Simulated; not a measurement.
A plane-wave DFT run (scalar-relativistic PAW potentials unless the input names others): input and command.

```yaml
crystal:
  lattice:
    - [3.5919053136, -0.0005521869, -0.0009414587]
    - [-1.7964308647, 3.1108693071, 0.0003765711]
    - [-0.0015584126, -0.0001799736, 5.9478721099]
  atoms:
    - { symbol: Hf, position: [-0.0001247848, -0.0001455414, 2.0942e-06] }
    - { symbol: S, position: [0.6664780411, 0.3333386935, 0.7563099257] }
    - { symbol: S, position: [0.3336467437, 0.6668068479, 0.2436879801] }
basis:
  ecutwfc: 420
kpoints:
  mp_grid: { grid: [12, 12, 4] }
hamiltonian:
  xc: pbesol
scf:
  occupations: { method: tetrahedron }
  initial_density: { chi_scale: 0.1 }
output:
  forces: true
  eigenvalues: true
  stress: true
```

```bash
dft run input.yaml --threads 1 --pin off --max-ram 2560MiB --backend cpu --events-out ev --progress --plain --runs-dir out
```

Abridged log:
```
Warning: output.forces, output.stress, relax.cell or npt_langevin: where a Kohn–Sham band that disperses or a degenerate level is filled in part under the method tetrahedron, the forces or the stress that this run publishes need not agree with its energy (scf.occupations.method in the input reference, under Limitations); prefer a smearing scheme for the forces or the stress
Basis set: ecut = 420 eV, 1291 PW (Γ), exchange–correlation on 50×50×80 points (8 copies of the dense FFT grid, shifted against one another)
Bands: 23, of which v1, the nominal top of the filled ones, is band 19 counted from 1 (18 counted from 0)
Symmetry: 1 space group operations
k-points: 292 of 576 (time reversal used)
SCF iter   1: F=—  HF=-17374.491209 eV  |F-HF|=—  |Δ(HF+E_count)|=         —  Δρ=6.43e-2  dr2=9.28e0  ethr=3.10e-3  ⟨swp⟩=6.0  Hψ=29523  notcnv=0
SCF iter   2: F=—  HF=-17372.786126 eV  |F-HF|=—  |Δ(HF+E_count)|=    1.71e0  Δρ=2.31e-2  dr2=6.29e-1  ethr=3.10e-3  ⟨swp⟩=3.0  Hψ=15182  notcnv=0
SCF iter   3: F=—  HF=-17372.606953 eV  |F-HF|=—  |Δ(HF+E_count)|=   1.79e-1  Δρ=1.16e-2  dr2=1.50e-1  ethr=1.65e-3  ⟨swp⟩=2.0  Hψ=12222  notcnv=0
SCF iter   4: F=—  HF=-17372.574955 eV  |F-HF|=—  |Δ(HF+E_count)|=   3.20e-2  Δρ=5.57e-3  dr2=2.35e-2  ethr=3.94e-4  ⟨swp⟩=2.3  Hψ=13621  notcnv=0  defer=1
SCF iter   5: F=—  HF=-17372.573002 eV  |F-HF|=—  |Δ(HF+E_count)|=   1.95e-3  Δρ=1.94e-3  dr2=2.73e-3  ethr=6.19e-5  ⟨swp⟩=2.0  Hψ=12179  notcnv=0
SCF iter   6: F=—  HF=-17372.574189 eV  |F-HF|=—  |Δ(HF+E_count)|=   1.19e-3  Δρ=4.43e-4  dr2=2.02e-4  ethr=7.18e-6  ⟨swp⟩=2.8  Hψ=12283  notcnv=0  defer=2
SCF iter   7: F=—  HF=-17372.574439 eV  |F-HF|=—  |Δ(HF+E_count)|=   2.51e-4  Δρ=9.81e-5  dr2=8.99e-6  ethr=5.31e-7  ⟨swp⟩=2.9  Hψ=13760  notcnv=0  defer=5
SCF iter   8: F=—  HF=-17372.574456 eV  |F-HF|=—  |Δ(HF+E_count)|=   1.72e-5  Δρ=3.00e-5  dr2=6.27e-7  ethr=2.36e-8  ⟨swp⟩=3.2  Hψ=14098  notcnv=0  defer=7
SCF iter   9: F=-17372.574457 eV  HF=-17372.574457 eV  |F-HF|=6.65e-8  |Δ(HF+E_count)|=   8.33e-7  Δρ=9.93e-6  dr2=8.16e-8  ethr=2.63e-10  ⟨swp⟩=5.0  Hψ=26968  notcnv=0
SCF 1 converged in 9 iterations: F = -17372.574457 eV  dr2 = 8.16e-8
SCF converged after 9 iterations
Stability not checked: this state was not tested for a lower state beside it, because cold or Methfessel-Paxton smearing, or corrected tetrahedra, fill the levels in a way that the test cannot read (fill_not_monotonic; see scf.lower_state_search)
Free energy (F): -17372.574457 eV
Harris-Foulkes:  -17372.574457 eV  (|F-HF|=6.65e-8)
Internal energy: -17372.574457 eV  (E = F + TS)
E sigma→0 (E₀):  -17372.574457 eV
Fermi energy:    9.035459 eV
--- Forces (eV/Å), atoms counted from 1 ---
  atom   1  Hf     0.00111459     0.00269153    -0.00031098
  atom   2  S      0.00090027    -0.00048868    -0.00393074
  atom   3  S     -0.00201496    -0.00220324     0.00423476
--- Stress (GPa, compression-positive) ---
        0.045956       0.020298      -0.007210
        0.020298       0.045329      -0.005481
       -0.007210      -0.005481       0.022236
  P = ⅓ Tr σ = 0.0378 GPa (0.378 kbar)
```

Apart from outputs, empty bands and the relaxation, which only the reference makes, the input differs from a reference run on usual settings in scf.occupations.width: 0.05 → not typed; scf.occupations.method: "gaussian" → "tetrahedron"; scf.initial_density.chi_scale: not typed → 0.1. The reference, at the same geometry, ended its own course with pressure 0.04 GPa, largest force 0.005 eV/Å, gap on the mesh 0.93 eV. This run converged in 9 SCF iterations with an energy at zero smearing within 0.01 meV/atom of the reference's, pressure 0.04 GPa, largest force 0.005 eV/Å, gap on the mesh 0.93 eV.

The run took 12 s on 1 thread of AMD EPYC 9R45 96-Core Processor (Zen 5) (shared host), peak memory 0.69 GiB.